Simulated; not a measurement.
**NaSbF6, a database entry at a rescaled volume**

```xyz
8
Lattice="0.0000 4.1446 4.1446 4.1446 0.0000 4.1446 4.1446 4.1446 0.0000" Properties=species:S:1:pos:R:3 pbc="T T T"
Sb    0.0000    0.0000    0.0000
F     1.7988    4.1446    4.1446
F     4.1446    1.7988    4.1446
F     6.4905    4.1446    4.1446
F     4.1446    6.4905    4.1446
F     4.1446    4.1446    1.7988
F     4.1446    4.1446    6.4905
Na    4.1446    4.1446    4.1446
```

The numbers come from plane-wave PAW DFT: r2SCAN, no spin polarisation, 500 eV, 6×6×6 Γ-centred k points, fermi-dirac occupations (width 0.1 eV). Nothing was relaxed.

Stress: The pressure is 12.8 GPa (compression positive), so with the atoms held at these fractions the cell would first expand; the forces are large, so a full relaxation may end otherwise.
Contacts: Sb–F at 1.80 Å: least valence density 1.07 e/Å³ and ELF 0.24 there. Na–F at 2.35 Å: least valence density 0.10 e/Å³ and ELF 0.01 there, a closed-shell (ionic or weak) contact. Both are smooth PAW fields, read partly inside the augmentation spheres.
Band edges: Within 0.7 eV of the edges, the states project mainly on F p (100 %) below the gap and on Na s (47 %), Sb s (27 %) and F s (12 %) above it.
Formation energy: -2.61 eV an atom against the elements' usual phases (free molecules for gases, crystals otherwise, with no correction for O₂ or N₂), so it is bound against them; other compounds may still compete. Relaxing would lower it.
Charges: Bader charges in e: Na +0.93, Sb +3.57, F -0.75. In the mean Sb gives up most and F takes most.
Electronic structure: The gap is 7.68 eV, direct at the points sampled.
Forces: The largest is on F4 (and as large on other atoms): 3.49 eV/Å, components (-3.49, 0.00, 0.00). It makes 180° with the line to a nearest neighbour, Sb1 at 1.80 Å, pointing away from it.

Origin: a database entry at a rescaled volume. 

Timing: the run behind this (8 atoms in its input) took 55 s on one thread of Intel Xeon 6975P-C (Granite Rapids), with a peak memory of 0.93 GiB. The command was `dft run input.yaml --threads 1 --pin off --max-ram 2560MiB --backend cpu --events-out ev --progress --plain --runs-dir out`. The host was shared, so the time is rough. The program was a development build.
